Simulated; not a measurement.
Runs of the program on NbB2. The structure is hexagonal, space group P6/mmm (No. 191). The conventional cell has a = 3.086 Å, b = 3.086 Å, c = 3.306 Å, α = 90.00°, β = 90.00°, γ = 120.00°. Around Nb (site symmetry 6/mmm) lie 12 B at 2.43 Å. B (site symmetry -6m2) has 3 B at 1.78 Å as nearest neighbours.

| task | level | potentials or basis | spin | cell | cutoff (eV) | points for each segment of the path | pressure (GPa) | V0 of scaled cells (Å³/atom) | B0 (GPa) |
| --- | --- | --- | --- | --- | --- | --- | --- | --- | --- |
| equation of state | r2SCAN+D4 | built-in PAW | off | as given | 500 | - | - | 9.15 | 302 |
| equation of state | revPBE | built-in PAW | off | as given | 420 | - | - | 9.38 | (a) |
| equation of state | PBEsol | PseudoDojo PBEsol | off | as given | 1116 | - | - | (b) | 302 |
| relaxation of cell and atoms | rPW86-PBE+rVV10 | built-in PAW | off | relaxed | 420 | - | 0.0 | - | - |
| band structure | PBEsol | built-in PAW | SOC, no magnetisation | as given | 420 | 14 | 0.5 | - | - |

Alike in all rows: k mesh 10 × 10 × 8; smearing fermi-dirac 0.05 eV.

Q: Fill in the values left out.

A: (a) 280; (b) 9.12.

Caveats: the cell was scaled at fixed shape and fractional positions, which overstates the stiffness of a crystal with free parameters, most of all of layers and chains (some runs); the PAW data sets come from PBE, with cores solved anew for the run's functional, which leaves a small shift of forces and pressure (some runs); the PAW data sets were made with another functional, which shifts forces and pressure a little (some runs); the potentials were made for another functional, which shifts forces and pressure (some runs); the plane-wave basis is chosen anew once the cell has moved, so the energies of steps on either side of that aren't comparable (some runs).

Runs at the PBE level aren't shown here.

Cost: 5 timed runs behind this (inputs of 3 atoms) took 8.2 to 26 s of wall time each (median 13 s), on 2 threads of Arm Neoverse V1. For example: revPBE equation of state, 8.2 s; PBEsol band structure with spin-orbit coupling, 13 s; r2SCAN+D4 equation of state, 21 s; PBEsol equation of state, 26 s. This isn't a like-for-like benchmark. The hosts were shared, so the times are rough. The program was a development build.
